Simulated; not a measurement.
The system is GdNi.

```
Gd Ni
1.0
     1.88900   -5.18250    0.00000
     1.88900    5.18250    0.00000
     0.00000    0.00000    4.22100
Gd Ni
2 2
Direct
  0.14000 0.86000 0.75000
  0.86000 0.14000 0.25000
  0.42800 0.57200 0.75000
  0.57200 0.42800 0.25000
```

Base run:

| Item | Value |
| --- | --- |
| Program | unnamed code |
| Functional | PBEsol |
| Potentials or basis | built-in PAW |
| Cutoff | 420 eV |
| Density cutoff | 1680 eV |
| k mesh | 8 × 8 × 6 |
| Occupations | fermi-dirac, width 0.05 eV |
| Spin | collinear spin, ferromagnetic start |
| Starting moments | [7.0, 7.0, 1.0, 1.0] μB |

Its results: band gap on the k mesh none (metal or under the smearing width); pressure -4.5 GPa; net moment 14.42 μB per cell; site moments Gd +6.99; Ni -0.03 μB; largest force 0.236 eV/Å.

Problem. After a change of settings the same cell gave: band gap on the k mesh none (metal or under the smearing width); pressure -7.8 GPa; net moment 14.35 μB per cell; site moments Gd +6.96; Ni -0.01 μB; largest force 0.338 eV/Å. Which change was it?
A. functional from PBEsol to BLYP
B. functional from PBEsol to r2SCAN; cutoff from 420 eV to 500 eV; density cutoff from 1680 eV to 2000 eV
C. functional from PBEsol to LDA

Solution. C.

LDA binds more tightly than PBEsol, so the same cell stands under less pressure.

Caveats: spin-orbit coupling is left out, which moves the levels of the heavy elements; without U or exact exchange the f levels are misplaced, which can close gaps and shift moments and volumes; the PAW data sets come from PBE, with cores solved anew for the run's functional, which leaves a small shift of forces and pressure.

Not every run made on this cell is shown here.

Run times: 13 timed runs behind this (inputs of 4 atoms) took 36 s to 18 min of wall time each (median 3.4 min), on 2 threads of various Arm Neoverse and Intel Xeon processors. For example: BLYP band structure, 36 s; PBEsol single point, 42 s; LDA band structure, 62 s; r2SCAN band structure, 2.9 min; PBEsol band structure with spin-orbit coupling, 12 min. The times give a sense of scale, and aren't a controlled comparison. The hosts were shared, so the times are rough. The program was a development build.
